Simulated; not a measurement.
# NaCaAlPHO5F2: Quadrupolar parameters

The cell is a computed structure from the Materials Project (it need not be an observed phase).

Space group P2_1/m (No. 11); a = 5.5940, b = 7.2995, c = 6.9570 Å, β = 108.58°.

```
site  Wyckoff  site symmetry       x       y       z
  Na       2e              m  0.9711  0.2500  0.4582
  Ca       2a             -1  0.0000  0.5000  0.0000
  Al       2d             -1  0.5000  0.5000  0.5000
   H       2e              m  0.4792  0.2500  0.2705
   P       2e              m  0.4640  0.2500  0.8656
 O11       4f              1  0.4170  0.4234  0.7292
 O15       2e              m  0.7393  0.2500  0.0129
 O17       2e              m  0.2714  0.2500  0.9850
 O19       2e              m  0.5282  0.2500  0.4197
   F       4f              1  0.8438  0.4995  0.6506
```

One atom of each set is listed.

The numbers come from a DFT calculation (r2SCAN, plane waves and PAW, scalar-relativistic, 500 eV cutoff, Γ-centred 4×3×4 k-points, Fermi–Dirac smearing 0.02 eV).

C_Q = eQV_zz/h, which is 24.18 MHz for Q = 1 b and V_zz = 10²¹ V/m²; η = (V_xx − V_yy)/V_zz.

23Na: I = 3/2, Q = 104.0 mb; ⁴³Ca: I = 7/2, Q = -40.80 mb; ²⁷Al: I = 5/2, Q = 146.6 mb; ²H: I = 1, Q = 2.858 mb; 17O: I = 5/2, Q = -25.58 mb. Nuclear quadrupole moments: year-2017 set (Pyykkö).

**Question.** Give the quadrupolar parameters of the distinct sites.

**Answer.** 

```tsv
site	atoms	first shell	V_zz (10²¹ V/m²)	η	C_Q (MHz)
Na	2	4 F at 2.34–2.49 Å, 1 O at 2.41 Å	1.14	0.19	2.87
Ca	2	2 F at 2.31 Å, 4 O at 2.36–2.40 Å	-1.80	0.30	1.77
Al	2	2 F at 1.87 Å, 4 O at 1.88–1.93 Å	1.32	0.30	4.70
H	2	1 O at 0.99 Å; also 1 O at 1.96 Å	3.41	0.08	0.236
P	2	4 O at 1.55–1.56 Å	1.11	0.22	–
O11	4	1 P at 1.55 Å, 1 Al at 1.88 Å, angle 136°; also 2 Na at 2.89–3.21 Å, 1 Ca at 3.25 Å	9.97	0.13	-6.16
O15	2	1 P at 1.55 Å; also 2 Ca at 2.36 Å, 1 Na at 2.95 Å	9.06	0.01	-5.61
O17	2	1 P at 1.56 Å; also 1 H at 1.96 Å, 2 Ca at 2.40 Å	9.09	0.01	-5.62
O19	2	1 H at 0.99 Å, 2 Al at 1.93 Å; also 2 Na at 2.41–3.21 Å	10.66	0.86	-6.59
F	4	1 Al at 1.87 Å, 1 Ca at 2.31 Å, 1 Na at 2.34 Å; also 1 Na at 2.49 Å	5.46	0.05	–
```

At O15 and O17 V_zz points along its bond to P (within 2°) in each case. At H V_zz points along its bond to O (within 1°). At O11 V_zz points along the shorter of its two bonds, to P (within 10°).

P, F have no stable isotope with a ground-state quadrupole moment in the table, so no C_Q is given.

At this cell the principal stresses reach 5 GPa in size with r2SCAN, which can matter for small gradients. The largest force is 0.5 eV/Å, so the atoms aren't at the calculated equilibrium and relaxing them would move these values. With these PAW files V_zz is typically within 2 to 3 % of all-electron values, but misses above 10 % occur on Al.

Cost: the run behind this (24 atoms in its input) needed 1.8 min on one thread of Arm Neoverse V2. Launch command: `dft run input.yaml --threads 1 --pin off --max-ram 2560MiB --backend cpu --events-out ev --progress --plain --runs-dir out`. The host was shared, so the time is rough. The program was a development build.
